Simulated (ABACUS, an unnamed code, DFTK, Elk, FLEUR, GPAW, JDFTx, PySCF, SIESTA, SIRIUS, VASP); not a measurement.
Si: 12 runs at one level of theory

```
Si
1.0
     0.00000    2.72185    2.72185
     2.72185    0.00000    2.72185
     2.72185    2.72185    0.00000
Si
2
Direct
  0.50000 0.50000 0.50000
  0.75000 0.75000 0.75000
```

Alike in all runs: task equation of state; functional PBEsol; k mesh 8 × 8 × 8; occupations fermi-dirac, width 0.05 eV; no spin polarisation; no spin-orbit coupling.

```json
{"program and potentials": "SIRIUS, PseudoDojo 0.4.1 PBEsol standard (scalar relativistic)", "plane-wave cutoff (eV)": "490", "notes": "-", "equilibrium volume (Å³/atom)": "20.03", "bulk modulus (GPa)": "93.4"}
{"program and potentials": "SIESTA, files PseudoDojo sr-pbesol-0.4.1-standard, DZP (energy shift 0.003 Ry)", "plane-wave cutoff (eV)": "-", "notes": "atomic basis", "equilibrium volume (Å³/atom)": "20.33", "bulk modulus (GPa)": "91.2"}
{"program and potentials": "ABACUS, PseudoDojo NC SR 0.4.1 PBEsol standard, plane waves", "plane-wave cutoff (eV)": "490", "notes": "-", "equilibrium volume (Å³/atom)": "20.03", "bulk modulus (GPa)": "93.4"}
{"program and potentials": "SIRIUS, all-electron FP-LAPW, apw+lo standard", "plane-wave cutoff (eV)": "-", "notes": "-", "equilibrium volume (Å³/atom)": "20.04", "bulk modulus (GPa)": "93.6"}
{"program and potentials": "DFTK, PseudoDojo SR PBEsol 0.4.1 standard (PBEsol)", "plane-wave cutoff (eV)": "653", "notes": "-", "equilibrium volume (Å³/atom)": "20.03", "bulk modulus (GPa)": "93.4"}
{"program and potentials": "GPAW, PAW data sets generated for this functional", "plane-wave cutoff (eV)": "600", "notes": "-", "equilibrium volume (Å³/atom)": "20.11", "bulk modulus (GPa)": "93.8"}
{"program and potentials": "PySCF, DZVP-MOLOPT-SR/GTH-PBE (potentials made for PBE)", "plane-wave cutoff (eV)": "-", "notes": "atomic basis; potentials made for PBE", "equilibrium volume (Å³/atom)": "20.26", "bulk modulus (GPa)": "92.1"}
{"program and potentials": "FLEUR, all-electron, FLAPW", "plane-wave cutoff (eV)": "-", "notes": "-", "equilibrium volume (Å³/atom)": "20.04", "bulk modulus (GPa)": "93.7"}
{"program and potentials": "JDFTx, PseudoDojo-SR-PBEsol-0.4.1-standard with smoothed tails", "plane-wave cutoff (eV)": "490", "notes": "-", "equilibrium volume (Å³/atom)": "20.03", "bulk modulus (GPa)": "93.4"}
{"program and potentials": "Elk, all-electron APW+lo, large basis", "plane-wave cutoff (eV)": "-", "notes": "-", "equilibrium volume (Å³/atom)": "20.05", "bulk modulus (GPa)": "93.6"}
{"program and potentials": "unnamed code, all-electron LAPW, scalar-relativistic", "plane-wave cutoff (eV)": "-", "notes": "-", "equilibrium volume (Å³/atom)": "20.04", "bulk modulus (GPa)": "93.6"}
{"program and potentials": "VASP, PBE PAW files Si, 520 eV", "plane-wave cutoff (eV)": "520", "notes": "potentials made for PBE", "equilibrium volume (Å³/atom)": "20.08", "bulk modulus (GPa)": "93.8"}
```

The equilibrium volume spans 20.03 (ABACUS, PseudoDojo NC SR 0.4.1 PBEsol standard, plane waves) to 20.33 Å³/atom (SIESTA, files PseudoDojo sr-pbesol-0.4.1-standard, DZP (energy shift 0.003 Ry)), with all-electron results at 20.04 to 20.05. The bulk modulus spans 91.2 (SIESTA, files PseudoDojo sr-pbesol-0.4.1-standard, DZP (energy shift 0.003 Ry)) to 93.8 GPa (GPAW, PAW data sets generated for this functional), with all-electron results at 93.6 to 93.7. Rows in atomic bases carry the error of their basis and grid, which can be large.

The functional is the same throughout but for its coding, so the spread measures potentials, basis and numerics; runs on potential files found faulty are left out.

Timing (inputs of 2 atoms), wall time: PBEsol equation of state in the unnamed code, 61 s on one thread. Time covers all that its run computed. The hosts were shared with other jobs. The unnamed code was a development build.
